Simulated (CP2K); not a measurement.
Runs of CP2K 2026.2 on CaCd. The structure is cubic, space group Pm-3m (No. 221). The conventional cell has a = 3.809 Å, b = 3.809 Å, c = 3.809 Å, α = 90.00°, β = 90.00°, γ = 90.00°. Around Cd (site symmetry m-3m) lie 8 Ca at 3.30 Å. Ca (site symmetry m-3m) is surrounded by 8 Cd at 3.30 Å. The cell comes from a database or a generator and needn't be the stable form of this composition.

```tsv
task	level	potentials or basis	cell	k mesh	smearing	quickstep method	k points reduced by the point group	MIXING METHOD	MIXING ALPHA	NGRIDS	other keys	gap on the mesh (eV)	pressure (GPa)
density of states	rPW86PBE+D3	GTH_POTENTIALS Cd GTH-PBE-q12, Ca GTH-PBE-q10; DZVP-MOLOPT-SR-GTH basis	volume scaled by 1.25	5 × 5 × 5	gaussian 0.05 eV	GAPW_XC	yes	BROYDEN_MIXING	0.4	4	-	none	(a)
projected density of states	MVS	POTENTIAL_UZH Cd GTH-SCAN-q12, Ca GTH-SCAN-q10; ccGRB-D basis	atoms moved at random, drawn with an rms of 0.1 Å	7 × 7 × 7	methfessel-paxton 0.2 eV	GPW	yes	NEW_PULAY_MIXING	0.05	2	mixing = NEW_PULAY_MIXING; alpha = 0.05; nbuffer = 8; max_scf = 100; …	none	2.7
single point	LDA	GTH_POTENTIALS Cd GTH-PADE-q12, Ca GTH-PADE-q10; DZVP-MOLOPT-SR-GTH basis	as given	5 × 5 × 5	fermi-dirac 0.05 eV	GPW	-	BROYDEN_MIXING	0.4	4	-	none	-2.6
single point	LDA	GTH_POTENTIALS Cd GTH-PADE-q12, Ca GTH-PADE-q10; DZVP-MOLOPT-SR-GTH basis	as given	5 × 5 × 5	fermi-dirac 0.05 eV	GPW	yes	BROYDEN_MIXING	0.4	4	-	none	-2.6
band structure	AM05+rVV10	GTH_POTENTIALS Cd GTH-PBE-q12, Ca GTH-PBE-q10; DZVP-MOLOPT-SR-GTH basis	volume scaled by 0.88	6 × 6 × 6	gaussian 0.2 eV	GPW	yes	BROYDEN_MIXING	0.4	4	-	none	4.1
```

Alike in all rows: no spin polarisation.

Estimate the missing entries.

(a) -3.3.

Caveats: the basis of atomic orbitals isn't converged, which shifts pressures, moduli and gaps; the potentials were made for another functional, which shifts forces and pressure (some runs); pairwise dispersion overbinds metals, which lowers pressure and volume (some runs); rVV10's b wasn't fitted to this functional (some runs).

A k mesh can miss the band edges, and the runs leave out spin-orbit coupling on Cd.

A gap of «none» marks a metal or a gap under the smearing width.

Timing: 5 timed runs behind this (inputs of 2 atoms) needed 13 s to 5.5 min of wall time each (median 19 s), on one thread of Arm Neoverse V1. Launch command of the longest: `OMP_NUM_THREADS=1 cp2k.psmp -i cacd_pdos.inp -o cacd_pdos.out`. The hosts were shared with other jobs, which can slow a run.
